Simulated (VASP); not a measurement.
# NiS: equation of state with PBE

The system is NiS.

```
CELL_PARAMETERS angstrom
3.42500 0.00000 0.00000
-1.71250 2.96614 0.00000
0.00000 0.00000 5.34000
ATOMIC_POSITIONS crystal
Ni 0.00000 0.00000 0.50000
Ni 0.00000 0.00000 0.00000
S 0.66667 0.33333 0.75000
S 0.33333 0.66667 0.25000
```

```
Program             : VASP 6.6.1
Task                : equation of state
Functional          : PBE
Potentials or basis : VASP PAW PBE potentials, release 64 (Ni, S)
Cutoff              : 520 eV
k mesh              : 9 × 9 × 5
Occupations         : fermi-dirac, width 0.05 eV
Spin                : collinear spin, ferromagnetic start
Starting moments    : [1.0, 1.0, 0.0, 0.0] μB
```

```
Equilibrium volume                        : 13.40 Å³/atom
Bulk modulus at fixed shape and positions : 135 GPa
Pressure derivative of the bulk modulus   : 4.7
```

Energy against volume, from the lowest point:
| volume (Å³/atom) | energy (meV/atom) |
| --- | --- |
| 12.749 | 14.26 |
| 13.020 | 4.40 |
| 13.291 | 0.00 |
| 13.562 | 0.46 |
| 13.834 | 5.24 |
| 14.105 | 13.90 |
| 14.376 | 26.00 |

All runs of the series together: 14 min on 1 thread of Intel(R) Xeon(R) Platinum 8488C (Sapphire Rapids), with other jobs on the host.

Caveat: the cell was scaled at fixed shape and fractional positions, which overstates the stiffness of a crystal with free parameters, most of all of layers and chains.
